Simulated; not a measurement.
Runs of the program on CuO (Tenorite). The structure is monoclinic, space group C2/c (No. 15). Conventional cell: a = 4.684 Å, b = 3.423 Å, c = 5.129 Å, α = 90.00°, β = 99.54°, γ = 90.00°. Cu (site symmetry -1) is surrounded by 4 O at 1.95 to 1.96 Å. O (site symmetry 2) has 4 Cu at 1.95 to 1.96 Å as nearest neighbours.

```tsv
task	level	cell	cutoff (eV)	points for each segment of the path	pressure (GPa)	V0 of scaled cells (Å³/atom)	B0 (GPa)
equation of state	r2SCAN	as given	500	-	-	10.06	(a)
relaxation of cell and atoms	PBEsol+D3(BJ)	relaxed	420	-	0.0	-	-
band structure	rPW86-PBE	as given	420	14	(b)	-	-
equation of state	RPBE+D4	as given	420	-	-	10.24	168
```

Alike in all rows: potentials or basis built-in PAW; no spin polarisation; k mesh 10 × 10 × 5; smearing fermi-dirac 0.05 eV.

**Question.** Estimate the missing entries.

**Answer.** (a) 187; (b) 12.3.

Caveats: the run has no spin polarisation; the cell was scaled at fixed shape and fractional positions, which overstates the stiffness of a crystal with free parameters, most of all of layers and chains (some runs); the PAW data sets come from PBE, with cores solved anew for the run's functional, which leaves a small shift of forces and pressure (some runs); the PAW data sets were made with another functional, which shifts forces and pressure a little (some runs); the plane-wave basis is chosen anew once the cell has moved, so the energies of steps on either side of that aren't comparable (some runs); the potentials were made for another functional, which shifts forces and pressure (some runs).

Runs at the PBE level aren't shown here.

Wall-clock times with 4 atoms in the input: rPW86-PBE band structure, 8.7 s; RPBE+D4 equation of state, 39 s; r2SCAN equation of state, 75 s; PBEsol+D3(BJ) cell relaxation, 90 s. They ran on 2 threads of Arm Neoverse V1. Launch command of the longest: `dft run input.yaml --threads 2 --pin off --max-ram 5120MiB --backend cpu --events-out ev --progress --plain --runs-dir out`. This isn't a like-for-like benchmark. The hosts were shared with other jobs. The program was a development build.
